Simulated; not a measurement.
Input for the program (plane-wave DFT, PAW):

```yaml
crystal:
  lattice:
    - [4.3905761854, 0.0, 0.0]
    - [-2.1952880927, 3.8023505138, 0.0]
    - [0.0, 0.0, 7.3969769489]
  atoms:
    - { symbol: Cd, position: [0.66666667, 0.33333333, 0.4773067844] }
    - { symbol: Cd, position: [0.0, 0.0, 0.0012611122] }
    - { symbol: Te, position: [0.0, 0.0, 0.6838385641] }
    - { symbol: Se, position: [0.66666667, 0.33333333, 0.0855945392] }
basis:
  ecutwfc: 420
kpoints:
  mp_grid: { grid: [9, 9, 6] }
hamiltonian:
  xc: pbe
scf:
  occupations: { method: gaussian, width: 0.05 }
output:
  forces: true
  stress: true
  eigenvalues: true
```

It can be run as
```bash
dft run input.yaml --threads 1 --pin off --backend cpu --events-out ev --progress --plain --runs-dir out  # memory cap (--max-ram) not shown
```

Theory: DFT PBE, scalar-relativistic, plane waves, PAW.

Abridged output (iterations and final results):

```
SCF iter   1: F=—  HF=-28958.482064 eV  |F-HF|=—  |Δ(HF+E_count)|=         —  Δρ=9.73e-4  dr2=2.64e-3  ethr=1.77e-3  ⟨swp⟩=7.0  Hψ=11515  notcnv=0  defer=39
SCF iter   2: F=—  HF=-28958.482473 eV  |F-HF|=—  |Δ(HF+E_count)|=   4.09e-4  Δρ=5.37e-4  dr2=6.73e-4  ethr=3.67e-6  ⟨swp⟩=2.0  Hψ=4373  notcnv=0  defer=94
SCF iter   3: F=—  HF=-28958.482666 eV  |F-HF|=—  |Δ(HF+E_count)|=   1.93e-4  Δρ=1.88e-4  dr2=6.30e-5  ethr=9.35e-7  ⟨swp⟩=2.0  Hψ=3700  notcnv=0  defer=34
automatic band count: iteration 3 solves 43 bands in place of 44: the levels show a gap, and the empty bands left out lie too high to hold charge; the band table lists the bands solved (type scf.n_extra_bands for more)
SCF iter   4: F=—  HF=-28958.482696 eV  |F-HF|=—  |Δ(HF+E_count)|=   2.99e-5  Δρ=7.01e-5  dr2=1.08e-5  ethr=8.75e-8  ⟨swp⟩=2.3  Hψ=3877  notcnv=0  defer=34
SCF iter   5: F=—  HF=-28958.482706 eV  |F-HF|=—  |Δ(HF+E_count)|=   1.02e-5  Δρ=3.37e-5  dr2=1.84e-6  ethr=1.50e-8  ⟨swp⟩=2.0  Hψ=4321  notcnv=0  defer=34
SCF iter   6: F=—  HF=-28958.482706 eV  |F-HF|=—  |Δ(HF+E_count)|=   5.38e-7  Δρ=1.10e-5  dr2=1.87e-7  ethr=2.55e-9  ⟨swp⟩=2.0  Hψ=4345  notcnv=0  defer=34
SCF iter   7: F=-28958.482707 eV  HF=-28958.482707 eV  |F-HF|=1.61e-8  |Δ(HF+E_count)|=   2.61e-7  Δρ=3.09e-6  dr2=1.73e-8  ethr=1.39e-10  ⟨swp⟩=9.0  Hψ=10885  notcnv=0
SCF 1 converged in 7 iterations: F = -28958.482707 eV  dr2 = 1.73e-8
SCF converged after 7 iterations
Free energy (F): -28958.482707 eV
Harris-Foulkes:  -28958.482707 eV  (|F-HF|=1.61e-8)
Internal energy: -28958.482594 eV  (E = F + TS)
E sigma→0 (E₀):  -28958.482650 eV
Entropy (-TS):   -0.000113 eV (-0.028 meV/atom)
Fermi energy:    8.037216 eV
--- Per-component energies (eV) ---
  E_band       = -1681.049669
  E_kinetic    = 1311.791572
  E_local      = -11995.002421  (includes V_loc(G=0)·N_el)
  E_nonlocal   = -838.830777
  E_hartree    = 5864.688782
  E_xc         = -582.899510
  E_vxc        = -646.806457  (∫ρ·V_xc dr)
  E_paw        = -14740.486446  (= ΣΔE_a)
  E_vpaw       = -1241.577043  (= ΣTr[D̂ρ^β])
  E_aug_tail   = -0.000761  (compensation charges beyond the density's cutoff)
  E_ewald      = -7977.743032
  E_smearing   = -0.000113  (= −TS)
--- Forces (eV/Å), atoms counted from 1 ---
  atom   1  Cd     0.00000000     0.00000000     0.16094733
  atom   2  Cd     0.00000000     0.00000000     4.62445419
  atom   3  Te     0.00000000     0.00000000    -6.80511388
  atom   4  Se     0.00000000     0.00000000     2.01970455
--- Stress (GPa, compression-positive) ---
        2.833054       0.000000       0.000000
        0.000000       2.833054       0.000000
        0.000000       0.000000      13.482407
  P = ⅓ Tr σ = 6.3828 GPa (63.828 kbar)
--- Band table (eV; the first three rows and the last of 62) ---
  k-point 0: bands = ["-94.7621", "-94.2782", "-55.9336", "-55.7905", "-55.7905", "-55.3528", "-55.3528", "-55.3187", "-39.4065", "-39.4065", "-39.4049", "-39.4028", "-39.4028", "-28.2635", "-28.1892", "-28.1892", "-28.0870", "-28.0870", "-5.1410", "-3.5950", "-0.9894", "-0.9894", "-0.7905", "-0.7905", "-0.6903", "-0.2724", "-0.2724", "-0.1476", "-0.1476", "-0.0668", "2.9742", "6.5256", "6.5256", "7.0739", "7.9901", "7.9901", "8.0627", "10.1449", "12.6460", "12.8743", "12.8743", "14.1485", "14.1485"]
  k-point 1: bands = ["-94.7621", "-94.2782", "-55.9336", "-55.7905", "-55.7905", "-55.3528", "-55.3528", "-55.3187", "-39.4065", "-39.4065", "-39.4049", "-39.4028", "-39.4028", "-28.2635", "-28.1892", "-28.1892", "-28.0870", "-28.0870", "-5.1364", "-3.5976", "-0.9890", "-0.9890", "-0.7912", "-0.7912", "-0.6962", "-0.2722", "-0.2722", "-0.1478", "-0.1478", "-0.1188", "3.1834", "6.5167", "6.5461", "6.5461", "7.9580", "7.9580", "8.5175", "10.2291", "12.3434", "12.9087", "12.9087", "14.0252", "14.0252"]
  k-point 2: bands = ["-94.7621", "-94.2782", "-55.9336", "-55.7905", "-55.7905", "-55.3528", "-55.3528", "-55.3187", "-39.4065", "-39.4065", "-39.4049", "-39.4028", "-39.4028", "-28.2635", "-28.1892", "-28.1892", "-28.0870", "-28.0870", "-5.1270", "-3.6030", "-0.9883", "-0.9883", "-0.7925", "-0.7925", "-0.7097", "-0.2718", "-0.2718", "-0.2107", "-0.1482", "-0.1482", "3.7128", "5.6616", "6.5900", "6.5900", "7.8913", "7.8913", "9.0359", "10.4665", "11.8185", "13.0035", "13.0035", "13.7758", "13.7758"]
  k-point 61: bands = ["-94.7621", "-94.2782", "-55.9336", "-55.7906", "-55.7906", "-55.3529", "-55.3529", "-55.3187", "-39.4066", "-39.4065", "-39.4048", "-39.4028", "-39.4028", "-28.2629", "-28.1894", "-28.1894", "-28.0864", "-28.0863", "-4.8262", "-3.3218", "-0.9416", "-0.8778", "-0.8472", "-0.6861", "-0.3546", "-0.2579", "-0.1627", "-0.1624", "-0.0645", "0.2286", "2.9885", "4.0308", "4.4469", "5.8975", "6.4251", "6.6012", "9.4775", "11.5470", "11.8107", "12.8706", "13.7367", "14.3263", "15.2628"]
```

The calculation finished and met its thresholds.

The PBE single point behind this (4 atoms in its input) took 7 s of wall time on one thread (processor not recorded). The program was a development build.
